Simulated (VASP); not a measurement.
LaSi3Ir:

```
La Si Ir
1.0
    -2.13900    2.13900    4.91500
     2.13900   -2.13900    4.91500
     2.13900    2.13900   -4.91500
La Si Ir
1 3 1
Cartesian
  0.0000 0.0000 0.0000
  0.0000 2.1390 2.5705
  2.1390 0.0000 2.5705
  0.0000 0.0000 4.0421
  0.0000 0.0000 6.4416
```

| Quantity | Value |
| --- | --- |
| Program | VASP 6.6.1 |
| Task | relaxation of cell and atoms |
| Functional | PBEsol |
| Potentials or basis | VASP PAW PBE potentials, release 64 (La, Si, Ir) |
| Cutoff | 600 eV |
| k mesh | 12 × 12 × 12 |
| Occupations | methfessel-paxton, width 0.1 eV |
| Spin | no spin polarisation |

At the start: pressure -1.4 GPa; volume 17.99 Å³/atom.

Problem. How do energy, volume and symmetry change on relaxing?

Solution. Over 10 steps the energy falls by 2.1 meV/atom and the volume is 17.79 Å³/atom (-1.1 %); space group I4mm (No. 107, to 0.05 Å).

Step by step:
```tsv
step	energy change (eV)	largest force (eV/Å)	pressure (GPa)	volume (Å³)
1	0.0000	0.3474	-1.39	89.95
2	-0.0031	0.1242	1.79	87.94
3	-0.0081	0.1734	0.34	88.81
4	-0.0097	0.0578	-0.11	89.01
5	-0.0097	0.0362	-0.07	88.99
6	-0.0101	0.0231	-0.02	88.93
7	-0.0102	0.0284	0.00	88.92
8	-0.0102	0.0170	0.03	88.91
9	-0.0103	0.0071	0.08	88.89
10	-0.0103	0.0078	-0.02	88.97
```

Final structure:
```
La Si Ir
1.0
    -2.12815    2.12815    4.91088
     2.12815   -2.12815    4.91088
     2.12815    2.12815   -4.91088
La Si Ir
1 3 1
Direct
  0.99868 0.99868 0.00000
  0.76240 0.26240 0.50000
  0.26240 0.76240 0.50000
  0.41248 0.41248 0.00000
  0.65354 0.65354 0.00000
```

Caveat: the PAW data sets were made with another functional, which shifts forces and pressure a little.

Time and hardware: the PBEsol cell relaxation behind this (5 atoms in its input) needed 19 min of wall time on 2 MPI ranks of Intel Xeon Platinum 8488C (Sapphire Rapids). Command: `mpirun -np 2 vasp_std > vasp.out`. The host was shared, so the time is rough.
